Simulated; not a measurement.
YRhO₃ — coordination and 17O quadrupole coupling

Cell: a Materials Project structure (computed, not necessarily an observed phase), taken as it stands.

Space group Pnma (No. 62); a = 5.7587, b = 7.5805, c = 5.2268 Å.

```
site  Wyckoff  site symmetry       x       y       z
   Y       4c            .m.  0.4163  0.2500  0.0297
  Rh       4a             -1  0.0000  0.0000  0.0000
  O9       8d              1  0.1904  0.0613  0.3234
 O17       4c            .m.  0.5515  0.2500  0.6322
```

One atom of each set is listed.

Level of theory: DFT, r2SCAN, plane waves and PAW, scalar-relativistic, 500 eV cutoff, Γ-centred 4×3×5 k-points, Fermi–Dirac smearing 0.02 eV.

Q(17O) = -25.58 mb.

Question: Order the O environments from the weakest to the strongest quadrupole coupling.
A. O9: 2 Rh at 2.06–2.07 Å, 3 Y at 2.26–2.67 Å
B. O17: 2 Rh at 2.04 Å, 2 Y at 2.22–2.26 Å; also 1 Y at 3.24 Å

Answer: B (6.17 MHz, η = 0.67), A (6.85 MHz, η = 0.32).

Like point charges on the first shell alone (each adding as 1/d³) would put O17 above O9: the covalent part of each bond and the atoms beyond the first shell count as well.

Without spin–orbit coupling (the program notes it for Rh and Y) the gradients can shift by some per cent, and by up to a factor of two, as the program warns.

Run time: the run behind this (20 atoms in its input) needed 43 s (wall time) on one thread of Intel Xeon 6975P-C (Granite Rapids). Command: `dft run input.yaml --threads 1 --pin off --max-ram 2560MiB --backend cpu --events-out ev --progress --plain --runs-dir out`. The host was shared, and the program was a development build.
